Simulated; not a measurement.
Write the native input for the program that does the following.

- Task: band structure
- Functional: HSE06
- Potentials or basis: built-in PAW
- Cutoff: 420 eV (not typed: the program's choice for these potentials)
- k mesh: 4 × 4 × 4
- Occupations: fermi-dirac, width 0.05 eV
- Spin: no spin polarisation
- Path: [["G", "X", "M", "G", "R", "X"], ["M", "R"]]
- Points for each segment of the path: 4

The system is HfPd.

```
CELL_PARAMETERS angstrom
3.30558 0.00000 0.00000
0.00000 3.30558 0.00000
0.00000 0.00000 3.30558
ATOMIC_POSITIONS crystal
Hf 0.00000 0.00000 0.00000
Pd 0.50000 0.50000 0.50000
```

The cell comes from a database or a generator and needn't be the stable form of this composition.

The input as run:

input.yaml

```yaml
crystal:
  lattice:
    - [3.30558441, 0.0, 0.0]
    - [0.0, 3.30558441, 0.0]
    - [0.0, 0.0, 3.30558441]
  atoms:
    - { symbol: Hf, position: [0.0, 0.0, 0.0] }
    - { symbol: Pd, position: [0.5, 0.5, 0.5] }
hamiltonian:
  xc: hse06
  pseudopotentials: { kind: paw }
kpoints:
  mp_grid: { grid: [4, 4, 4] }
  band_path:
    path:
      - [[0.0, 0.0, 0.0], [0.0, 0.5, 0.0], [0.5, 0.5, 0.0], [0.0, 0.0, 0.0], [0.5, 0.5, 0.5], [0.0, 0.5, 0.0]]
      - [[0.5, 0.5, 0.0], [0.5, 0.5, 0.5]]
    npoints: 4
scf:
  occupations: { method: fermi_dirac, width: 0.05 }
  n_extra_bands: 6
output:
  forces: true
  stress: true
  eigenvalues: true
  fatbands: false
  write_density: true
  write_potential: true
  elf: true
  volumetric_format: npy
```

Potentials or basis: built-in PAW.

The run is started by

```sh
$ dft run input.yaml --threads 2 --pin off --max-ram 5632MiB --backend cpu --events-out ev --progress --plain --runs-dir out
```

It gave:

* Pressure: 0.7 GPa
* Band gap on the k mesh: none (metal or under the smearing width)

Caveat: the k mesh is coarse (spacing up to 0.48 Å⁻¹), so the values aren't converged, least of all with exact exchange; spin-orbit coupling is left out, which moves the levels of the heavy elements; the PAW data sets come from PBE, with cores solved anew for the run's functional, which leaves a small shift of forces and pressure; the thresholds are loose for stress.

It took 67 s on 2 threads of Arm Neoverse V2, on a shared host, peak memory 0.69 GiB.
